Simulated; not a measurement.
# 67Zn NMR of the central transition in LiZnBO3

Cell: a Materials Project structure (computed, not necessarily an observed phase), taken as it stands.

```
Li Zn B O
1.0
     5.06329    0.00000    0.00000
     2.53066    4.38766    0.00000
     0.11502   -0.06114   11.50253
Li Zn B O
4 4 4 12
Cartesian
  4.1990 1.4989 5.3789
  4.2599 1.6016 3.2559
  3.3635 2.7682 7.8926
  3.3889 2.8442 0.7401
  5.9667 1.4114 7.5954
  1.7697 0.0298 10.0887
  6.7962 2.9485 4.3080
  6.0244 4.3149 1.0447
  6.8167 2.8847 10.0555
  1.7300 0.0254 4.3108
  5.9535 4.2631 7.2406
  0.9310 1.4524 1.3874
  6.1202 1.7623 9.6026
  3.1232 0.1723 4.2057
  4.0641 1.1169 7.1942
  4.5993 1.5054 1.4402
  6.6805 3.1167 6.9134
  1.5490 0.2632 1.0281
  6.1262 3.9860 10.5424
  0.9097 1.1572 4.4041
  3.1338 2.8760 10.0411
  3.6916 3.1356 4.3189
  4.6058 4.2011 7.5745
  1.6725 2.5913 1.7152
```

Sites (sets of like atoms) are named by element and the number of their first atom in this list.

Level of theory: DFT, LDA, plane waves and PAW, scalar-relativistic, 420 eV cutoff, Γ-centred 5×5×2 k-points, Fermi–Dirac smearing 0.02 eV.

67Zn has I = 5/2 and Q = 122.0 mb (Pyykkö 2018); at 16.4 T its Larmor frequency is ν₀ = 43.8 MHz. Only the quadrupole interaction is simulated: positions count from each site's isotropic chemical shift, and shift anisotropy, dipolar and J coupling are left out.

(1) Give C_Q, η, the quadrupolar product P_Q = |C_Q|(1 + η²/3)^½, the second-order isotropic shift and the breadth of the pattern (static powder) for each Zn site.

## Answers

(1) 

| site | first shell | C_Q (MHz) | η | P_Q (MHz) | δ_QIS (ppm) | breadth (kHz) |
| --- | --- | --- | --- | --- | --- | --- |
| Zn5 | 4 O at 1.97–2.04 Å; also 4 O at 3.10–3.31 Å | 13.4 | 0.10 | 13.4 | -566 | 140 |
| Zn6 | 3 O at 1.93–1.94 Å; also 3 O at 2.45–3.16 Å | 37.2 | 0.12 | 37.3 | -4362 | 1096 |
| Zn7 | 3 O at 1.97–1.98 Å; also 5 O at 2.61–3.11 Å | 32.5 | 0.03 | 32.5 | -3305 | 771 |
| Zn8 | 4 O at 1.97–2.02 Å; also 4 O at 3.14–3.30 Å | 12.2 | 0.13 | 12.2 | -467 | 118 |

δ_QIS = −(ν_Q²/30ν₀²)[I(I+1) − 3/4](1 + η²/3) × 10⁶ ppm with ν_Q = 3|C_Q|/[2I(2I−1)]; it falls as 1/B₀² in ppm, and the breadth as 1/B₀ in kHz.

At Zn6 and Zn7 V_zz stands upright on the plane through its three neighbours (within 4°) in each case.

At this cell the LDA pressure is -10 GPa, so with LDA the cell would shrink if it were relaxed. The largest force is 0.6 eV/Å, so the atoms aren't at the calculated equilibrium and relaxing them would move these values.

The run took 1.8 min of wall time (1.8 min of CPU time) and 0.74 GiB at its peak, on 1 thread of Arm Neoverse V2 (aarch64; 24 cores open to the job, memory cap 2.5 GiB, no GPU), a shared host with a load of 0.4 a core.
